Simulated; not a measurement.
# Two runs on Ba

The cell is the one relaxed in the Materials Project (mp-56), not relaxed further here; entries there can be hypothetical. The listed cell was then made from it by scaling, straining or moving an atom.

First run: DFT, r2SCAN, all-electron LAPW, scalar-relativistic.

Command: `dft run input.yaml --threads 1 --pin off --max-ram 2048MiB --backend cpu --events-out ev --progress --plain --runs-dir out` The run took about 14 s on 1 thread of a shared machine.

```yaml
crystal:
  lattice:
    - [2.3359782979, -4.0508799722, 0.0]
    - [2.3359782979, 4.0508799722, 0.0]
    - [0.0, 0.0, 7.3669077269]
  atoms:
    - { symbol: Ba, position: [0.66709336, 0.33290664, 0.25] }
    - { symbol: Ba, position: [0.33290664, 0.66709336, 0.75] }
kpoints:
  mp_grid: { grid: [9, 9, 5] }
scf:
  occupations: { method: fermi_dirac, width: 0.05 }
hamiltonian:
  xc: r2scan
  pseudopotentials: { kind: all_electron, lapw: { basis_error: 0.0005 } }
output:
  forces: true
  stress: true
  eigenvalues: true
```

Result: converged; pressure -0.35 GPa; no gap on the k mesh; 8 SCF iterations.

No spin–orbit coupling, which matters for the heavy atoms here.

The input is then changed:

```diff
@@ -10,5 +10,5 @@
   mp_grid: { grid: [9, 9, 5] }
 scf:
-  occupations: { method: fermi_dirac, width: 0.05 }
+  occupations: { method: methfessel_paxton, width: 0.2 }
 hamiltonian:
   xc: r2scan
```

(1) What does the second run give?

Results:

(1) It converged; pressure -0.37 GPa; no gap on the k mesh; 8 SCF iterations.
